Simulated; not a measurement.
Computed with DFT PBE, scalar-relativistic, plane waves, PAW. All cells share a 420 eV cutoff and Γ-centred k meshes spaced at most 0.3 Å⁻¹ (0.19 for metals, 2π included).

All energies are static (0 K, no zero-point motion). Only the structures computed here compete, so a lower one can exist. For metals, differences of a few meV/atom aren't resolved. Spin–orbit coupling is left out. No run is spin-polarised.

4 distinct structures were compared, and only named types are asked about.

(1) Which is lower for NiBi₃, the BiF3 (D0_3) or the Cu3Au (L1_2) structure, and by how much?

## Answers

(1) The Cu3Au (L1_2) structure, by 27 meV/atom. It takes 26.5 Å³/atom against 26.4.

Time and hardware: 6 of the runs behind this (PBE cell relaxation) needed 19 s to 11 min of wall time each (median 42 s), on 1 to 4 threads of various Arm Neoverse and Intel Xeon processors (where recorded). Some shared hosts; development build.
